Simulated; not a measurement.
## Mn3Si: pressure against volume

Mn3Si, Fm-3m, a = 5.565 Å. The structure is a COD entry; whether it is the stable form wasn't checked. The program: PBEsol, PAW, 420 eV, Γ-centred 14×14×14 mesh on 4 atoms, Gaussian smearing 0.10 eV; collinear spin, largest moment 2.1 μB. Symmetry fixes shape and atoms, so the cell is only scaled; pressure is positive in compression.

| V (Å³/atom) | P (GPa) |
| --- | --- |
| 10.123 | 16.02 |
| 10.446 | ? |
| 10.769 | -0.05 |
| 11.092 | -6.27 |
| 11.415 | -11.61 |

Question: Take V0 = 10.769 Å³/atom, count pressures from its P0 = -0.05 GPa, fit the third-order Birch–Murnaghan form to the other rows, and predict the missing pressure.

Answer: With the Eulerian strain f = ½[(V0/V)^(2/3) − 1] and y = (P − P0)/[3f(1 + 2f)^(5/2)], the form is the line y = B0 + 1.5 B0 (B0′ − 4) f. Rows (f, y): 0.02105, 229.5; -0.00975, 223.4; -0.01905, 222.9. Means f = -0.002583, y = 225.27; Σ(Δf)² = 0.0008810, ΣΔfΔy = 0.1524; the slope is their ratio. y = 225.7 + 173.0 f GPa, so B0 = 225.7 GPa and B0′ = 4 + 2 × (173.0)/(3 × 225.7) = 4.51. At V = 10.446, f = 0.01025, y = 227.47 and P = 7.31 GPa. The run gave 7.32 GPa, so the fit is 0.01 GPa too low, within the rms miss on the fitted rows (0.02 GPa). Note that the largest moment runs from 1.76 to 2.45 μB along the series.

The largest moment runs from 1.76 to 2.45 μB along the series, so B0 and B0′ hold the change of the moment too.

Wall times with 4 atoms in the input, where recorded: PBEsol single point (4 runs), 16 to 17 s each on one thread of Intel Xeon 6975P-C (Granite Rapids); PBEsol cell relaxation, 67 s on one thread of Arm Neoverse V2. Launch command: `dft run input.yaml --threads 1 --pin off --max-ram 2560MiB --backend cpu --events-out ev --progress --plain --runs-dir out`. Each time covers all that its run computed. The hosts were shared, and the program was a development build.
